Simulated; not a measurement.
Crystal: YMnO3.

```
Y Mn O
1.0
     3.63011    0.00000    0.00000
    -1.81506    3.14377    0.00000
     0.00000    0.00000   11.35350
Y Mn O
2 2 6
Cartesian
  0.0000 0.0000 5.6768
  0.0000 0.0000 0.0000
  1.8151 1.0479 8.5151
  0.0000 2.0958 2.8384
  1.8151 1.0479 10.3650
  0.0000 2.0958 4.6882
  1.8151 1.0479 6.6653
  0.0000 2.0958 0.9885
  0.0000 0.0000 8.5151
  0.0000 0.0000 2.8384
```

Measurements of this composition are mostly on another form, of space group No. 185.

| Property | Result |
| --- | --- |
| Program | unnamed code |
| Task | relaxation of cell and atoms |
| Functional | r2SCAN |
| Potentials or basis | built-in PAW |
| Cutoff | 500 eV (not typed: the program's choice for these potentials) |
| k mesh | 8 × 8 × 3 |
| Occupations | fermi-dirac, width 0.05 eV |
| Spin | collinear spin, ferromagnetic start |
| Starting moments | [0.0, 0.0, 4.0, 4.0, 0.0, 0.0, 0.0, 0.0, 0.0, 0.0] μB |

At the start: volume 12.96 Å³/atom.

Problem. How do energy, volume and symmetry change on relaxing?

Solution. It ends after 7 steps and the volume is 12.50 Å³/atom (-3.6 %); space group P6_3/mmc (No. 194, to 0.05 Å); moment 8.00 μB per cell.

The path:
```
step  energy change (eV)  largest force (eV/Å)  volume (Å³)
   1              0.0000                0.7068       129.57
   2             -0.0656                0.4710       122.94
   3             -0.1219                0.0516       125.16
   4             -0.1246                0.0429       125.04
   5             -0.1248                0.0413       125.09
   6             -0.1251                0.0003       124.97
   7             -0.1217                0.0003       124.97
```

Final structure:
```
Y Mn O
1.0
     3.58241    0.00000    0.00000
    -1.79120    3.10246    0.00000
     0.00000    0.00000   11.24400
Y Mn O
2 2 6
Cartesian
  0.0000 0.0000 5.6220
  0.0000 0.0000 0.0000
  1.7912 1.0342 8.4330
  0.0000 2.0683 2.8110
  1.7912 1.0342 10.2922
  0.0000 2.0683 4.6702
  1.7912 1.0342 6.5738
  0.0000 2.0683 0.9518
  0.0000 0.0000 8.4330
  0.0000 0.0000 2.8110
```

Caveat: the magnetic or orbital state may not be the lowest; the plane-wave basis is chosen anew once the cell has moved, so the energies of steps on either side of that aren't comparable; only a ferromagnetic start was run, and an antiferromagnetic order may lie lower in energy; the PAW data sets come from PBE, with cores solved anew for the run's functional, which leaves a small shift of forces and pressure.

Timing: the r2SCAN cell relaxation behind this (10 atoms in its input) needed 1.8 min of wall time on 4 threads of Intel Xeon Platinum 8259CL (Skylake/Cascade Lake), with a peak memory of 1.1 GiB. Command: `dft run input.yaml --threads 4 --pin off --max-ram 11264MiB --backend cpu --events-out ev --progress --plain --runs-dir out`. The host was shared with other jobs. The program was a development build.
